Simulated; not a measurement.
PdCl2: reading a single point

```yaml
crystal:
  lattice:
    - [3.83560, 0.00000, 0.00000]
    - [0.00000, 3.36244, 0.00000]
    - [0.00000, 0.00000, 11.07391]
  atoms:
    - { symbol: Pd, position: [0.00000, 0.50000, 0.00000] }
    - { symbol: Pd, position: [0.50000, 0.00000, 0.50000] }
    - { symbol: Cl, position: [0.17300, 0.00000, 0.13200] }
    - { symbol: Cl, position: [0.32700, 0.50000, 0.63200] }
    - { symbol: Cl, position: [0.67300, 0.50000, 0.36800] }
    - { symbol: Cl, position: [0.82700, 0.00000, 0.86800] }
```

Single point with PBE, no spin polarisation. Cutoff 420 eV, PAW datasets, 7×8×3 Γ-centred k mesh, cold filling (width 0.0384 eV).

Q: Which atom feels the largest force, and which way?

A: The largest is on Cl4 (and as large on other atoms): 0.13 eV/Å, components (0.08, 0.00, -0.10). It makes 48° with the line to a nearest neighbour, Pd2 at 2.32 Å.

Q: What does the stress say?

A: The pressure is 1.3 GPa (compression positive), so with the atoms held at these fractions the cell would first expand.

Q: How is the charge shared?

A: Bader charges in e: Pd +0.63, Cl -0.31. In the mean Pd gives up most and Cl takes most.

Q: Metal or insulator? Give the gap.

A: The gap is 0.76 eV, indirect (the least direct gap found is 1.22 eV).

Origin: a database entry at a rescaled volume.

Timing: the run behind this (6 atoms in its input) took 42 s (wall time) on one thread (processor not recorded). The program was a development build.
